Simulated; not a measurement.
Si (Fd-3m), trigonal deformation path

The calculation used DFT PBE, scalar-relativistic, plane waves, PAW. Cutoff 420 eV, Γ-centred 10×10×10 k-points, Gaussian smearing of 0.05 eV. No spin polarisation. Energies are free energies at this smearing, counted from the undisturbed cell; pressure is positive in compression.

The starting cell (relaxed at this level):

```xyz
2
Lattice="0.0000 2.7349 2.7349 2.7349 0.0000 2.7349 2.7349 2.7349 0.0000" Properties=species:S:1:pos:R:3 pbc="T T T"
Si    2.7349    2.7349    2.7349
Si    4.1023    4.1023    4.1023
```

At fixed volume and fractional coordinates, lengths along (0.577, 0.577, 0.577) are scaled against those across it; ρ is that ratio over its starting value.

```tsv
ρ	ΔE (meV/atom)	pressure (GPa)	gap on the mesh (eV)
0.500	6414.1	79.1	0.00
0.600	3149.3	42.0	0.00
0.710	1290.6	18.5	0.00
0.850	254.1	3.7	0.12
0.930	47.0	0.7	0.45
1.000	0.0	0.0	0.62
1.080	46.8	0.7	0.41
1.200	240.8	3.4	0.00
1.410	668.1	9.8	0.00
1.700	1116.3	16.0	0.00
2.000	1394.1	19.8	0.00
```

Where the gap reads zero the k-mesh, chosen for the insulator, is on the coarse side.

Cost: 11 runs of about 0.36 core-minutes in all, on Arm Neoverse V2 (shared hosts).